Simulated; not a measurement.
The system is P2W.

```xyz
6
Lattice="1.5824 -5.5800 0.0000 1.5824 5.5800 0.0000 0.0000 0.0000 4.9732" Properties=species:S:1:pos:R:3 pbc="T T T"
W     1.5824    4.5405    2.4866
W     1.5824   -4.5405    0.0000
P     1.5824    2.2543    1.4935
P     1.5824   -2.2543    3.9801
P     1.5824    0.7823    3.0670
P     1.5824   -0.7823    0.5804
```

| Quantity | Value |
| --- | --- |
| Program | unnamed code |
| Task | single point |
| Functional | PBEsol |
| Potentials or basis | built-in PAW |
| Cutoff | 420 eV (not typed: the program's choice for these potentials) |
| k mesh | 9 × 9 × 6 |
| Occupations | fermi-dirac, width 0.05 eV |
| Spin | no spin polarisation |

On this cell: pressure -2.1 GPa; largest force 0.193 eV/Å; band gap on the k mesh none (metal or under the smearing width).

The same run follows on a disturbed copy (atoms moved at random, drawn with an rms of 0.05 Å):

```
CELL_PARAMETERS angstrom
1.58245 -5.57995 0.00000
1.58245 5.57995 0.00000
0.00000 0.00000 4.97320
ATOMIC_POSITIONS crystal
W 0.06642 0.88734 0.49551
W 0.92087 0.10496 0.99192
P 0.28240 0.69175 0.29657
P 0.69402 0.29727 0.80412
P 0.42522 0.55715 0.60210
P 0.56825 0.43002 0.11998
```

Q: What does the disturbed cell give?

A: The energy (extrapolated to zero smearing) moves by +30.3 meV/atom; pressure -0.8 GPa; largest force 1.657 eV/Å; band gap on the k mesh none (metal or under the smearing width).

Forces in eV/Å, atoms in the order of the input:
```
W    1.133 -1.187  0.228
W   -1.026  0.622  0.233
P    0.237 -0.403 -0.305
P   -0.102 -0.684 -0.570
P   -0.060  1.271  0.791
P   -0.183  0.382 -0.377
```

Stress tensor (GPa, compression positive):
```
-1.04 -0.75  0.49
-0.75 -0.37  1.23
 0.49  1.23 -0.96
```

Caveats: the PAW data sets come from PBE, with cores solved anew for the run's functional, which leaves a small shift of forces and pressure.

Of two timed runs behind this (PBEsol single point; inputs of 6 atoms), the shorter took 18 s of wall time and the longer 47 s, on one thread of Intel Xeon at 2.3 GHz. Launch command: `dft run input.yaml --threads 1 --pin off --max-ram 3584MiB --backend cpu --events-out ev --progress --plain --runs-dir out`. The hosts were shared with other jobs. The program was a development build.
